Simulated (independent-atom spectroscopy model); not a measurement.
CdGa₂Se₄: ion backscattering

Material: CdGa₂Se₄, density 5.163 g/cm³ (from a DFT-relaxed cell). Simulated ion backscattering from a thin film (Rutherford cross sections with L'Ecuyer screening, mean atomic weights, no energy loss or resonances); ideal resolution, and atoms about as light as the ion give no peak.

Input settings:

```yaml
task: "rbs"
elements: ["Cd", "Ga", "Se"]
counts: [1, 2, 4]
density: 5.163   # g/cm^3
ion: "He"
ion_energy: 2.0   # MeV
scattering_angle: 150   # deg
```

Conditions: 2 MeV ⁴He ions, scattering angle 150°.

```
energy (keV)  assignment  relative intensity  kinematic factor  cross section (b/sr)
        1614          Ga                41.5            0.8069                  1.42
        1655          Se               100.0            0.8275                  1.70
        1751          Cd                49.8            0.8755                  3.39
```
